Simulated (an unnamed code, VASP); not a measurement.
**One calculation of GaP, two programs**

```
CELL_PARAMETERS angstrom
3.79909 0.00000 0.00000
-1.89955 3.29011 0.00000
0.00000 0.00000 6.26522
ATOMIC_POSITIONS crystal
Ga 0.66667 0.33333 0.50011
Ga 0.33333 0.66667 0.00011
P 0.66667 0.33333 0.87389
P 0.33333 0.66667 0.37389
```

Alike in both runs: functional LDA; k mesh 9 × 9 × 4; occupations gaussian, width 0.02 eV; no spin polarisation.

The unnamed code relaxed the structure, and its values are those at the end. VASP's run is a single point on that final structure, the one shown.

|  | VASP | unnamed code |
| --- | --- | --- |
| version | VASP 6.6.1 | unnamed code |
| potentials or method | VASP PAW LDA potentials, release 64 (Ga_d, P) | scalar-relativistic, plane waves, PAW |
| plane-wave cutoff (eV) | 520 | 420 |
| valence electrons in the cell | 36 | 36 |

The unnamed code gave:

| Property | Result |
| --- | --- |
| gap on the k mesh at the Fermi level (eV) | 1.29 |
| least direct gap on the mesh (eV) | 1.29 |
| pressure (GPa) | 0.0 |

Problem. What did VASP give for the same quantities?

Solution. gap on the k mesh at the Fermi level (eV): 1.30; least direct gap on the mesh (eV): 1.30; pressure (GPa): 0.1.

Caveats: an odd mesh through Γ misses points on the zone boundary, where band edges often lie.

Cost of the runs:

- unnamed code: 8.3 s of wall time on 2 threads of an AMD EPYC 9R45 (Zen 5), started by `dft run input.yaml --threads 2 --pin off --max-ram 5120MiB --backend cpu --events-out ev --progress --plain --runs-dir out`.

Each run was timed once on a shared host, so it is rough. The unnamed code's time covers its whole relaxation, of 5 steps. The unnamed code was a development build.
